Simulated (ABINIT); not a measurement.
Wanted: the native input for an ABINIT 10.8.3 (patched build) run.

- Task: equation of state
- Functional: PBEsol
- Potentials or basis: PseudoDojo NC SR PBEsol v0.4.1 standard
- Cutoff: 1197 eV
- k mesh: 8 × 8 × 8
- Occupations: fermi-dirac, width 0.05 eV
- Spin: no spin polarisation

InRh:

```xyz
2
Lattice="3.1960 0.0000 0.0000 0.0000 3.1960 0.0000 0.0000 0.0000 3.1960" Properties=species:S:1:pos:R:3 pbc="T T T"
In    1.5980    1.5980    1.5980
Rh    0.0000    0.0000    0.0000
```

The input as run:

run.abi

```
# Datasets: one volume each
ndtset 7
getwfk -1
scalecart1 3*0.9795861087
scalecart2 3*0.9864848297
scalecart3 3*0.9932883884
scalecart4 3*1.0000000000
scalecart5 3*1.0066227096
scalecart6 3*1.0131594038
scalecart7 3*1.0196128224

# Pseudopotentials
pp_dirpath "./"
pseudos "In.upf, Rh.upf"

# Structure
acell 3*1.0
rprim
     6.0395646943     0.0000000000     0.0000000000
     0.0000000000     6.0395646943     0.0000000000
     0.0000000000     0.0000000000     6.0395646943
ntypat 2
znucl 49 45
natom 2
typat 1 2
xred
     0.5000000000     0.5000000000     0.5000000000
     0.0000000000     0.0000000000     0.0000000000

# Plane-wave basis
ecut 44.0

# k points
kptopt 1
ngkpt 8 8 8
nshiftk 1
shiftk 0.0 0.0 0.0

# Exchange and correlation
ixc -116133

# Bands and occupations
nband 19
occopt 3
tsmear 0.05 eV

# SCF cycle
nstep 100
tolvrs 1.0e-10

# Output
iomode 3
prtwf 1
prtden 0
prteig 0
prtebands 0
enunit 1
```

Potentials or basis: PseudoDojo NC SR PBEsol v0.4.1 standard.

Launch:

```sh
$ abinit run.abi > log 2>&1
```

Results of the run:

```
Equilibrium volume                      : 16.27 Å³/atom
Bulk modulus                            : 174 GPa
Pressure derivative of the bulk modulus : 5.1
```

Caveat: pressures at fixed basis lie under the slope of the energies.

It took 6.5 min on 1 thread of Arm Neoverse V1, on a shared host, peak memory 0.13 GiB.
